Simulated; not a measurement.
**ThMn₂Si₂ (ThCr2Si2-type structure)**

**What was measured.** A cell as deposited of tetragonal ThMn2Si2 (space group I4/mmm), temperature not stated, from the Crystallography Open Database (1975), has a, c = 3.998, 10.445 Å and 16.70 Å³/atom.

Method: PBE, scalar-relativistic; collinear spin; PAW, 420 eV, Γ-centred 10×10×5 mesh, 0.05 eV Gaussian smearing. The datasets are the program's generated set soft_2.

```
CELL_PARAMETERS angstrom
0.00000 3.98224 0.00000
3.98224 0.00000 0.00000
3.98224 3.98224 -10.41830
ATOMIC_POSITIONS crystal
Th 0.00000 0.00000 0.00000
Mn 0.75000 0.25000 0.75000
Mn 0.25000 0.75000 0.75000
Si 0.37563 0.37563 0.62437
Si 0.62437 0.62437 0.37563
Th 0.00000 0.00000 0.50000
Mn 0.75000 0.25000 0.25000
Mn 0.25000 0.75000 0.25000
Si 0.37563 0.37563 0.12437
Si 0.62437 0.62437 0.87563
```

The start was a prototype's sites filled with these elements; the Crystallography Open Database holds the compound in this structure.

Magnetic state: antiferromagnetic, site spin moments Mn 1.76, -1.76; Si -0.05, 0.05 μB.

The geometry was relaxed with PBE and stays fixed; the gap of the first row includes a band path, the others are on their meshes. A negative pressure means that the level wants a smaller cell.

```
level   k-mesh  gap (eV)  P (GPa)  largest spin moment (μB)  f electrons (Löwdin)
  PBE  10×10×5     metal      0.0                      1.76                  0.57
```

What do the gap, the largest spin moment and the pressure become under PBEsol (10×10×5)?

Gap zero (metallic), pressure -4.9 GPa, largest spin moment 1.74 μB.

**Reading the ladder.**

To first order a pressure P at this geometry moves the equilibrium volume by ΔV/V ≈ P/B0, with B0 = 145 GPa from PBE's equation of state: PBEsol −4.90/145.0 = −3.4 %, about 16.0 Å³/atom (from 16.52). These are estimates, not relaxations.

The database's cell has 16.70 Å³/atom; among these estimates PBE comes closest.

**Against experiment.** PBE gives 3.982, 10.418 Å and 16.52 Å³/atom, −1.0 % in volume (−0.3 % in length) from the database's cell. PBE more often overestimates volumes; a smaller cell is partly the thermal expansion and zero-point motion that the static lattice lacks, roughly 0.5 to 1.3 % in volume at 300 K (room temperature assumed) by Grüneisen's rule, γ·3k_BT/(B0·V0) with γ of 1 to 2.5.

No row holds spin–orbit coupling, which matters for elements this heavy.

The run wasn't fully tested for a lower electronic state.

Pressures are a third of the stress tensor's trace.

ThMn₂Si₂ comes out as an antiferromagnetic metal with its magnetism on manganese. The moment, 1.76 μB, is far below that of a high-spin Mn ion, as expected for itinerant 3d electrons in a band broadened by Mn–Mn contact and Mn–Si hybridisation. The small silicon moments are informative: a silicon atom above a square of manganese atoms would have none if up and down spins cancelled within that square. They therefore suggest ferromagnetic Mn layers coupled antiparallel along c, an arrangement familiar among related manganese silicides.

The 0.57 f electrons on thorium probably reflect 5f character mixed into the occupied valence bands rather than a localised f shell, in keeping with nearly tetravalent thorium.

PBEsol favours a smaller cell because its weaker gradient correction favours denser bonding, yet at fixed geometry it hardly alters the moment. That insensitivity needn't survive relaxation, since shorter Mn–Mn contacts would broaden the d band and probably lower the moment.

Time and hardware: 7 of the runs behind this (inputs of 10 atoms) needed 28 s to 4.1 min of wall time each (median 2.1 min), on 4 threads of Arm Neoverse V2. For example: PBEsol single point, 28 s; PBE fixed-volume relaxation (5 runs), 1.9 to 3 min each. Launch command: `dft run input.yaml --threads 4 --pin off --max-ram 8192MiB --backend cpu --events-out ev --progress --plain --runs-dir out`. This isn't a like-for-like benchmark. The hosts were shared, so the times are rough. The program was a development build.
